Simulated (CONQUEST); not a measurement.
Crystal: GaP.

```xyz
4
Lattice="3.8541 0.0000 0.0000 0.0000 3.8541 0.0000 0.0000 0.0000 5.4505" Properties=species:S:1:pos:R:3 pbc="T T T"
Ga    0.0341    0.0276    5.4039
Ga    1.9612    1.9547    2.6786
P     0.0007    1.9280    1.3483
P     1.9278    0.0010    4.0736
```

The cell isn't the ideal one: atoms moved at random, drawn with an rms of 0.05 Å.

Base run:

- Program: CONQUEST 1.3
- Functional: PBE
- Potentials or basis: PseudoDojo NC PBE, SZ, linear scaling with L range 18 bohr, grid cutoff 120 Ha
- Occupations: none (density matrix without k points)
- Spin: no spin polarisation

Its results: pressure 10.8 GPa; largest force 0.780 eV/Å.

Problem. The run is repeated on the same cell with these changes: potentials or basis from PseudoDojo NC PBE, SZ, linear scaling with L range 18 bohr, grid cutoff 120 Ha to PseudoDojo NC PBE, SZ, linear scaling with L range 14 bohr, grid cutoff 120 Ha. What comes out?

Solution. Pressure 30.0 GPa; largest force 0.917 eV/Å.

Caveats: the atomic basis is small; the density matrix is cut off at a finite range, which raises the energy and shifts forces and pressure; the basis of atomic orbitals isn't converged, which shifts pressures, moduli and gaps.

Timing: of two timed runs behind this (PBE single point), the shorter took 2.1 min of wall time and the longer 2.6 min, on one thread of Intel Xeon 6975P-C (Granite Rapids). Launch command: `Conquest`. The hosts were shared, so the times are rough.
